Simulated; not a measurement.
## Comparing deformations in CdTe

These are results of DFT PBE, scalar-relativistic, plane waves, PAW, not measurements. Cutoff 420 eV, Γ-centred 10×10×10 k-points, Gaussian smearing of 0.05 eV. No spin polarisation. Energies are free energies at this smearing, counted from the undisturbed cell; pressure is positive in compression.

Reference structure (relaxed at this level):

```
Cd Te
1.0
     0.00000    3.30869    3.30869
     3.30869    0.00000    3.30869
     3.30869    3.30869    0.00000
Cd Te
1 1
Cartesian
  0.0000 0.0000 0.0000
  4.9630 4.9630 4.9630
```

The cell is strained by ε times a Voigt pattern (xx, yy, zz, yz, xz, xy; engineering shear) with fractional coordinates fixed. τ = (1/V0) dE/dε comes from the stress tensor. Of each scan, only the three points used here are listed.

```
           pattern        ε  τ (GPa)
(1, 1, 0, 0, 0, 0)  -0.0150    -2.43
(1, 1, 0, 0, 0, 0)   0.0000    -0.03
(1, 1, 0, 0, 0, 0)   0.0150     2.13
(0, 0, 1, 0, 0, 0)  -0.0150   -0.720
(0, 0, 1, 0, 0, 0)   0.0000   -0.014
(0, 0, 1, 0, 0, 0)   0.0150    0.665
(0, 0, 0, 1, 0, 0)  -0.0050   -0.156
(0, 0, 0, 1, 0, 0)   0.0000    0.000
(0, 0, 0, 1, 0, 0)   0.0050    0.156
(0, 1, 0, 0, 0, 0)  -0.0250   -1.204
(0, 1, 0, 0, 0, 0)   0.0000   -0.014
(0, 1, 0, 0, 0, 0)   0.0250    1.104
```

Question: Which constants do the scans give, and which deformation costs least for the same size of strain tensor?

Answer: The slope dτ/dε at zero (parabola through three points) is pᵀCp: (1, 1, 0, 0, 0, 0) gives 2(C11 + C12) = 152 GPa; (0, 0, 1, 0, 0, 0) gives C11 = 46 GPa; (0, 0, 0, 1, 0, 0) gives C44 = 31 GPa; (0, 1, 0, 0, 0, 0) gives C11 = 46 GPa. The size of the strain tensor, ε:ε, is ε² times 2.0, 1.0, 0.5, 1.0. Per unit of it the stiffnesses are 76, 46, 62, 46 GPa, so (0, 1, 0, 0, 0, 0) is the softest of these, level with (0, 0, 1, 0, 0, 0) (alike by symmetry): at ε:ε = (1 %)² the quadratic term costs 0.52 meV/atom against 0.86 for the stiffest. These are clamped-ion values.

Question: What else follows for this cubic crystal?

Answer: From the unrounded slopes C11 = 46.2 and C12 = 29.9 GPa, so B = (C11 + 2 C12)/3 = 35 GPa and the Poisson ratio for a pull along a cube edge is C12/(C11 + C12) = 0.39.

Question: How anisotropic is this cubic crystal?

Answer: Zener's ratio 2 C44/(C11 − C12) = 3.82 with clamped ions; it is 1 for an isotropic solid.

Forces appear on the atoms along this scan, and letting them relax would lower the energy and soften the response.

Timing: 40 of the runs behind this (PBE single point; inputs of 2 atoms) took 3.3 to 41 s of wall time each (median 7.5 s), on 1 to 2 threads of Intel Xeon Platinum 8175M (Skylake/Cascade Lake) or Intel Xeon at 2.7 GHz. Launch command of the longest: `dft run input.yaml --threads 1 --pin off --max-ram 2560MiB --backend cpu --events-out ev --progress --plain --runs-dir out`. The hosts were shared, so the times are rough. The program was a development build.
